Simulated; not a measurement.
All numbers below come from DFT PBE, scalar-relativistic, plane waves, PAW. Settings: cutoff 420 eV, Γ-centred meshes spaced at most about 0.3 Å⁻¹, and about 0.25 Å⁻¹ or finer for metals (2π included), Gaussian smearing. No spin polarisation.

All energies are static (0 K, no zero-point motion).

Compare these two cells of HfSeS, each relaxed at this level.

A.

```cif
data_structure
_symmetry_space_group_name_H-M 'P3m1'
_symmetry_Int_Tables_number 156
_cell_length_a 3.7100
_cell_length_b 3.7100
_cell_length_c 6.8797
_cell_angle_alpha 90.000
_cell_angle_beta 90.000
_cell_angle_gamma 120.000
_cell_volume 82.01
loop_
_atom_site_label
_atom_site_type_symbol
_atom_site_symmetry_multiplicity
_atom_site_Wyckoff_symbol
_atom_site_fract_x
_atom_site_fract_y
_atom_site_fract_z
_atom_site_occupancy
Hf1 Hf 1 a 0.00000 0.00000 0.98852 1
Se1 Se 1 b 0.33333 0.66667 0.22523 1
S1 S 1 c 0.66667 0.33333 0.78625 1
```

B.

```cif
data_structure
_symmetry_space_group_name_H-M 'R3m:H'
_symmetry_Int_Tables_number 160
_cell_length_a 4.8810
_cell_length_b 4.8810
_cell_length_c 9.0504
_cell_angle_alpha 90.000
_cell_angle_beta 90.000
_cell_angle_gamma 120.000
_cell_volume 186.73
loop_
_atom_site_label
_atom_site_type_symbol
_atom_site_symmetry_multiplicity
_atom_site_Wyckoff_symbol
_atom_site_fract_x
_atom_site_fract_y
_atom_site_fract_z
_atom_site_occupancy
Hf1 Hf 3 a 0.33333 0.66667 0.33962 1
Se1 Se 3 a 0.33333 0.66667 0.63900 1
S1 S 3 a 0.33333 0.66667 0.06301 1
```

Problem. Which form is favoured at zero pressure, and by what margin per atom?

Solution. A is lower, by 0.38 eV/atom. A has space group P3m1 (No. 156), 27.3 Å³/atom and a gap of 0.77 eV on its mesh; B has Se and S ordered on fluorite sites, space group R3m (No. 160), 20.7 Å³/atom and no gap. Counting S or Se atoms around Hf (for each partner element, those within 1.25 times its shortest distance or 1.15 times the sum of covalent radii, where it is the nearest in units of that sum or under 1.3), A has Hf 6 and B has Hf 8. Origin: A, reached from a Materials Project cell; B, invented. Shaken at random and relaxed again, A came back. Checks on A: no imaginary mode on a 2×2×1 q mesh.

No dispersion correction is applied, so the spacing and binding between layers, chains or molecules are poorly described (P3m1), and this can change margins and order among such cells. These runs have no spin–orbit coupling, which can matter for Hf. Kohn–Sham gaps at this level usually fall short of measured ones. The zero gap of R3m may come from the functional, which often closes small gaps. Cells without such a test can be saddle points.
